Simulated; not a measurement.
Runs of the program on BaO. The structure is hexagonal, space group P6_3/mmc (No. 194). Conventional cell: a = 3.819 Å, b = 3.819 Å, c = 6.654 Å, α = 90.00°, β = 90.00°, γ = 120.00°. Ba (site symmetry -6m2) is surrounded by 6 O at 2.76 Å. Around O (site symmetry -3m) lie 6 Ba at 2.76 Å. The cell comes from a database or a generator and needn't be the stable form of this composition.

```csv
task,level,cutoff (eV),gap on the mesh (eV),pressure (GPa)
band structure,LDA,179,(a),(b)
band structure,r2SCAN,180,2.88,-1.6
band structure,PBEsol,179,(c),-3.7
band structure,PBE,180,2.51,-0.3
```

Alike in all rows: potentials or basis all-electron LAPW, scalar-relativistic; no spin polarisation; cell as given; k mesh 8 × 8 × 4; smearing fermi-dirac 0.05 eV; basis error allowed 0.002 eV/atom.

Problem. Estimate the missing entries.

Solution. (a) 2.40; (b) -6.1; (c) 2.43.

Caveats: spin-orbit coupling is left out, which moves the levels of the heavy elements.

A k mesh can miss the band edges, and the runs leave out spin-orbit coupling on Ba.

Wall time of the runs with 4 atoms in the input: LDA band structure, 17 s; PBEsol band structure, 17 s; PBE band structure, 17 s; r2SCAN band structure, 19 s. They ran on 2 threads of Arm Neoverse V1. The times give a sense of scale, and aren't a controlled comparison. The hosts were shared with other jobs. The program was a development build.
